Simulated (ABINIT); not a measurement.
The system is CaCl2.

```
Ca Cl
1.0
     6.40524    0.00000    0.00000
     0.00000    6.40524    0.00000
     0.00000    0.00000    4.18433
Ca Cl
2 4
Cartesian
  0.0000 0.0000 0.0000
  3.2026 3.2026 2.0922
  1.2605 5.1447 2.0922
  1.9421 1.9421 0.0000
  5.1447 1.2605 2.0922
  4.4631 4.4631 0.0000
```

The cell comes from a database or a generator and needn't be the stable form of this composition.

| Item | Value |
| --- | --- |
| Program | ABINIT 10.8.3 (patched build) |
| Task | single point |
| Functional | PBE |
| Potentials or basis | JTH PAW PBE v2.0 |
| Cutoff | 680 eV |
| k mesh | 4 × 4 × 7 |
| Occupations | fermi-dirac, width 0.05 eV |
| Spin | no spin polarisation |

On this cell: pressure 0.6 GPa; largest force 0.005 eV/Å; band gap on the k mesh 5.34 eV, direct.

The same run follows on a disturbed copy (atoms moved at random, drawn with an rms of 0.05 Å):

```xyz
6
Lattice="6.4052 0.0000 0.0000 0.0000 6.4052 0.0000 0.0000 0.0000 4.1843" Properties=species:S:1:pos:R:3 pbc="T T T"
Ca    0.0366    0.0508    0.0231
Ca    3.2163    3.2112    2.0569
Cl    1.2413    5.1559    2.0631
Cl    1.9890    1.9057    0.0024
Cl    5.1472    1.2727    2.0866
Cl    4.4617    4.4309   -0.0324
```

Q: What does the disturbed cell give?

A: The energy moves by +2.9 meV/atom; pressure 0.7 GPa; largest force 0.314 eV/Å; band gap on the k mesh 5.36 eV, direct.

Forces on the atoms (eV/Å):
```
Ca  -0.198 -0.182 -0.162
Ca  -0.048  0.032  0.089
Cl   0.061 -0.070  0.096
Cl   0.036  0.081 -0.077
Cl   0.043 -0.032  0.054
Cl   0.106  0.171  0.001
```

Stress tensor (GPa, compression positive):
```
0.71 0.05 0.13
0.05 0.67 0.01
0.13 0.01 0.68
```

Caveats: an odd mesh through Γ misses points on the zone boundary, where band edges often lie.

Of two timed runs behind this (PBE single point; inputs of 6 atoms), the shorter took 5.3 min of wall time and the longer 16 min, on one thread of Intel Xeon Platinum 8175M (Skylake/Cascade Lake). Launch command: `abinit run.abi > log 2>&1`. The hosts were shared with other jobs.
